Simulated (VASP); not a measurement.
# BAs, infrared activities and static dielectric tensor: which settings are enough?

BAs, F-43m (no. 216), 2 atoms in the cell. PBE, infrared activities and static dielectric tensor; PAW potentials As, B (PBE set). VASP 6.6.1.

Wanted: optical frequencies within 3 cm⁻¹; ion-clamped dielectric constant, mean within 1 %; static dielectric constant, mean within 3 %; Born charges within 0.03 e.

Geometry: relaxed with this functional.

POSCAR:
```
BAs
1.0
    0.0000000000      2.4081749761      2.4081749761
    2.4081749761      0.0000000000      2.4081749761
    2.4081749761      2.4081749761      0.0000000000
As B
1 1
Direct
    0.7500000000      0.7500000000      0.7500000000
    0.0000000000      0.0000000000      0.0000000000
```

The series start from k mesh: 10x10x10; Plane-wave cutoff (eV): 420; SCF threshold (eV): 1e-8; Projectors in real space: False. Each series keeps the choices made before it, and each single choice may use up half of a tolerance.

## k mesh

| k mesh | Optical frequencies, largest deviation (cm⁻¹) | Ion-clamped dielectric constant, mean | Static dielectric constant, mean | Born charges, largest deviation (e) | Time (s) |
|---|---|---|---|---|---|
| 4x4x4 | 14.6 | 15.33 | 15.36 | 0.140 | 24 |
| 6x6x6 | 2.3 | 11.39 | 11.46 | 0.034 | 26 |
| 8x8x8 | 0.5 | 10.3 | 10.38 | 0.008 | 34 |
| 10x10x10 | 0.1 | 9.99 | 10.07 | 0.002 | 45 |
| 12x12x12 | 0.0 | 9.899 | 9.984 | 0.000 | 60 |
| 14x14x14 (reference) | 0.0 | 9.873 | 9.957 | 0.000 | 87 |

Chosen: 12x12x12, the loosest value from which every tighter one stays within half of the tolerance.

## Plane-wave cutoff (eV)

| Plane-wave cutoff (eV) | Optical frequencies, largest deviation (cm⁻¹) | Ion-clamped dielectric constant, mean | Static dielectric constant, mean | Born charges, largest deviation (e) | Time (s) |
|---|---|---|---|---|---|
| 260 | 1.4 | 9.917 | 9.997 | 0.015 | 47 |
| 320 | 0.2 | 9.902 | 9.986 | 0.002 | 65 |
| 370 | 0.1 | 9.899 | 9.984 | 0.000 | 59 |
| 420 | 0.1 | 9.899 | 9.984 | 0.000 | 60 |
| 480 | 0.1 | 9.899 | 9.984 | 0.000 | 65 |
| 580 (reference) | 0.0 | 9.899 | 9.983 | 0.000 | 132 |

Chosen: 320.

## SCF threshold (eV)

| SCF threshold (eV) | Optical frequencies, largest deviation (cm⁻¹) | Ion-clamped dielectric constant, mean | Static dielectric constant, mean | Born charges, largest deviation (e) |
|---|---|---|---|---|
| 1e-6 | 0.0 | 9.902 | 9.986 | 0.000 |
| 1e-7 | 0.0 | 9.902 | 9.986 | 0.000 |
| 1e-8 (reference) | 0.0 | 9.902 | 9.986 | 0.000 |

Chosen: 1e-6.

## Projectors in real space

| Projectors in real space | Optical frequencies, largest deviation (cm⁻¹) | Ion-clamped dielectric constant, mean | Static dielectric constant, mean | Born charges, largest deviation (e) | SCF iterations |
|---|---|---|---|---|---|
| False | 0.0 | 9.902 | 9.986 | 0.000 | 99 |
| Auto | 0.8 | 9.902 | 9.987 | 0.000 | 99 |

Chosen: False.

## All choices together

| Input | Optical frequencies, largest deviation (cm⁻¹) | Ion-clamped dielectric constant, mean | Static dielectric constant, mean | Born charges, largest deviation (e) |
|---|---|---|---|---|
| program defaults, k mesh 6x6x6 (naive) | 6.9 | 11.37 | 11.45 | 0.035 |
| chosen settings | 0.2 | 9.902 | 9.986 | 0.002 |
| reference settings throughout | 0.0 | 9.872 | 9.957 | 0.000 |

The tolerance is met.

The naive input against the chosen one: 6 × 6 × 6 k points instead of 12 × 12 × 12; PREC left to the program instead of Accurate; ENCUT left to the program instead of 320; EDIFF left to the program instead of 1e-6; ISMEAR left to the program instead of 0; SIGMA left to the program instead of 0.02; LREAL left to the program instead of no; LASPH left to the program instead of yes.

Values of the reference run: Optical frequencies: 679, 679, 679 cm⁻¹.

## The input

INCAR:
```
PREC = Accurate
ENCUT = 320
EDIFF = 1E-6
ISMEAR = 0
SIGMA = 0.02
LREAL = F
LASPH = T
ALGO = Normal
NELM = 120
LWAVE = F
LCHARG = F
GGA = PE
IBRION = 8
NSW = 1
LEPSILON = T
KPAR = 2
```

KPOINTS:
```
Automatic mesh
0
Gamma
  12 12 12
  0 0 0
```

Commands:
```
cat potpaw_PBE.64/As/POTCAR potpaw_PBE.64/B/POTCAR > POTCAR
mpirun -np 2 vasp_std > vasp.out
```

Limits: the cell was relaxed beforehand at a higher cutoff and on a dense mesh; whether these settings would do for relaxing it wasn't tried.

The chosen input took VASP 6.6.1 45 s on 2 cores (Intel Xeon 6975P-C (Granite Rapids)), a shared host.

## An input that fails: band parallelism (NCORE) with linear response

VASP's message: VASP internal routines have requested a change of the k-point set. Unfortunately, this is only possible if NPAR=number of nodes. Please remove the tag NPAR from the INCAR file and restart the ….

Changes against the starting input:
```
- KPAR = 2
+ KPAR = 1
+ NCORE = 2
```
